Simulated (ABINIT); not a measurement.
**SnS: single point with PBE**

SnS:

```
Sn S
1.0
     0.00000    2.90000    2.90000
     2.90000    0.00000    2.90000
     2.90000    2.90000    0.00000
Sn S
1 1
Direct
  0.50717 0.50291 0.49969
  0.99627 0.01187 0.99932
```

The cell isn't the ideal one: atoms moved at random, drawn with an rms of 0.05 Å.

* Program: ABINIT 10.8.3 (patched build)
* Task: single point
* Functional: PBE
* Potentials or basis: JTH PAW PBE v2.0
* Cutoff: 599 eV
* k mesh: 8 × 8 × 8
* Occupations: fermi-dirac, width 0.05 eV
* Spin: no spin polarisation

The pressure is 1.3 GPa. The largest force is 0.005 eV/Å and the band gap on the k mesh is 0.63 eV, direct. The valence electrons inside the program's atomic spheres are Sn 11.77; S 3.53.

Forces in eV/Å, atoms in the order of the input:
```
Sn   0.002 -0.004  0.003
S   -0.002  0.004 -0.003
```

Levels at points of the mesh, in eV from the valence-band top:
| k point | band 6 | band 7 | band 8 | band 9 | band 10 | band 11 | band 12 | band 13 | band 14 |
| --- | --- | --- | --- | --- | --- | --- | --- | --- | --- |
| (0.00, 0.00, 0.00) | -14.03 | -4.84 | -2.62 | -2.61 | -2.61 | 4.79 | 4.79 | 4.81 | 5.95 |
| (0.50, 0.00, 0.00) | -12.92 | -8.27 | -2.39 | -2.39 | -0.01 | 0.64 | 1.44 | 1.44 | 8.31 |
| (0.00, 0.50, 0.00) | -12.92 | -8.28 | -2.40 | -2.39 | -0.01 | 0.64 | 1.44 | 1.44 | 8.32 |
| (0.50, 0.50, 0.00) | -12.58 | -5.89 | -5.85 | -4.00 | -3.99 | 3.01 | 5.45 | 5.46 | 5.52 |
| (0.00, 0.00, 0.50) | -12.92 | -8.28 | -2.39 | -2.39 | 0.00 | 0.63 | 1.44 | 1.44 | 8.32 |
| (0.50, 0.00, 0.50) | -12.58 | -5.99 | -5.74 | -3.99 | -3.99 | 3.02 | 5.45 | 5.45 | 5.52 |
| (0.00, 0.50, 0.50) | -12.58 | -5.96 | -5.77 | -3.99 | -3.99 | 3.01 | 5.45 | 5.45 | 5.52 |
| (0.50, 0.50, 0.50) | -12.92 | -8.28 | -2.39 | -2.39 | 0.00 | 0.63 | 1.44 | 1.44 | 8.32 |

Run time: 3.2 min on 1 thread of Arm Neoverse V1, on a shared host, peak memory 0.3 GiB.

Caveat: spin-orbit coupling is left out, which moves the levels of the heavy elements. A k mesh can miss the band edges.
